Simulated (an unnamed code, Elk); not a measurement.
# LiBr: functional and spin–orbit coupling in an all-electron code

```
Li Br
1.0
     0.00000    2.74450    2.74450
     2.74450    0.00000    2.74450
     2.74450    2.74450    0.00000
Li Br
1 1
Direct
  0.00000 0.00000 0.00000
  0.50000 0.50000 0.50000
```

Atoms are numbered in the order listed.

The cell is COD entry 1011363, as deposited and not checked against the literature; nothing was relaxed. It is an old determination, and later ones may differ.

Level of theory: DFT, PBE, all-electron APW+lo, Dirac cores, scalar-relativistic bands (Elk 11.2.3 with local patches).

The runs use a Γ-centred 9×9×9 k mesh, Fermi–Dirac smearing of 0.0272 eV, R·Kmax = 8 on the mean sphere radius, lmax = 10, no spin polarisation; the unnamed code's LAPW agrees with Elk's plain run of this crystal within 0.15 eV in the gap (where the two part, Elk's levels and gaps are left out).

Sphere radii are held at Li 1.80, Br 2.40 bohr in all runs.

| run | gap on the k mesh (eV) | sphere charge Li1 (e) | sphere charge Br2 (e) |
| --- | --- | --- | --- |
| base (PBE) | 4.98 | 2.087 | 33.557 |
| functional revPBE | 5.17 | 2.084 | 33.572 |
| functional PBEsol | 4.81 | 2.087 | 33.540 |
| spin-orbit coupling on | 4.81 | 2.088 | 33.557 |
| TB-mBJ exchange potential | 6.73 | 2.059 | 33.691 |
| TB-mBJ exchange potential and spin-orbit coupling | 6.57 | 2.059 | 33.690 |

TB-mBJ is a potential without an energy functional, made for band gaps.

Wall time of the runs with 2 atoms in the input: unnamed code, 6.5 s. They ran on one thread of Arm Neoverse V1 (where recorded). The times give a sense of scale. Some hosts were shared, so the times are rough. The unnamed code was a development build.
